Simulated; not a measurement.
A (100) slab of ZrOs (Pm-3m (No. 221)), 8 planes, outer planes Os (top) and Zr (bottom), with 8 atoms (Zr4Os4) in a surface cell of A = 10.773 Å², as cut from the bulk:

```xyz
8
Lattice="3.2822 0.0000 0.0000 0.0000 3.2822 0.0000 0.0000 0.0000 26.4878" Properties=species:S:1:pos:R:3 pbc="T T T"
Zr    1.6411    1.6411    7.5000
Os    0.0000    0.0000    9.1411
Zr    1.6411    1.6411   10.7822
Os    0.0000    0.0000   12.4233
Zr    1.6411    1.6411   14.0645
Os    0.0000    0.0000   15.7056
Zr    1.6411    1.6411   17.3467
Os    0.0000    0.0000   18.9878
```

All numbers below come from DFT PBE, scalar-relativistic, plane waves, PAW. Settings: cutoff 420 eV, Γ-centred mesh 11×11×1 on the computed 8-atom cell, Gaussian smearing of 0.10 eV; no spin polarisation. A dipole correction removes the field between periodic images along c.

Against the same 8 atoms in the bulk, the slab as cut lies 4.477 eV higher and the relaxed slab 3.962 eV higher.

Question: Work out the surface energy before and after relaxation.

Answer: The slab has two faces, so γ = (E_slab − N·E_bulk)/(2A), the mean of both. As cut: 4.477/(2 × 10.773) = 0.2078 eV/Å², and 1 eV/Å² = 16.02 J/m², so γ = 3.33 J/m². Relaxed: 3.962/(2 × 10.773) = 0.1839 eV/Å² = 2.95 J/m². Relaxation recovers 12 % of the cost of cutting.

Question: What is the ideal work of this cut, per area?

Answer: Griffith's ideal work is 2γ: 6.66 J/m² if the new faces stay rigid, 5.89 J/m² if they relax. One thickness was run, 8 planes, so γ can still shift with it.

Wall time of the runs, where recorded: PBE cell relaxation (2 atoms), 21 s; PBE single point (2 runs, 2 to 8 atoms), 0.97 to 44 s each; PBE relaxation (8 atoms), 4.6 min. They ran on one thread of Arm Neoverse V1 or Intel Xeon 6975P-C (Granite Rapids), where recorded. Each time covers all that its run computed. Some hosts were shared, so the times are rough. The program was a development build.
